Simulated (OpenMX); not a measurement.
MoIr, 2 atoms in the cell. It takes space group P-6m2 (No. 187, hexagonal). The conventional cell has a = 2.736 Å, b = 2.736 Å, c = 4.470 Å, α = 90.00°, β = 90.00°, γ = 120.00°. Ir (site symmetry -6m2) is surrounded by 6 Ir at 2.74 Å and 6 Mo at 2.74 Å. Mo (site symmetry -6m2) is surrounded by 6 Mo at 2.74 Å and 6 Ir at 2.74 Å. The cell comes from a database or a generator and needn't be the stable form of this composition.

```yaml
Program: OpenMX 3.8.5
Task: single point
Functional: PBE
Potentials_or_basis: OpenMX 2013 PBE set, Ir7.0-s3p2d2f1, Mo7.0-s3p2d2, grid cutoff 400 Ry
k_mesh: 9 × 9 × 5
Occupations: fermi-dirac, width 0.05 eV
Spin: no spin polarisation
Mixing_scheme: rmm-diisk
SCF_threshold: 1e-08 Ha
Solver: band
Max_SCF_cycles: 100
```

Potentials or basis: OpenMX 2013 PBE set, Ir7.0-s3p2d2f1, Mo7.0-s3p2d2, grid cutoff 400 Ry.

The run is started by

```bash
$ openmx MoIr.dat -nt 1 > MoIr.std
```

Hardware: 1 thread of AMD EPYC 9R45 96-Core Processor (Zen 5) (shared host).

Question: How long does it take, and how much memory?

Answer: Wall time 2.4 min on 1 thread of AMD EPYC 9R45 96-Core Processor (Zen 5), with other jobs on the host, peak memory 0.81 GiB. Counts: k points 203, basis 45, scf iterations 17.
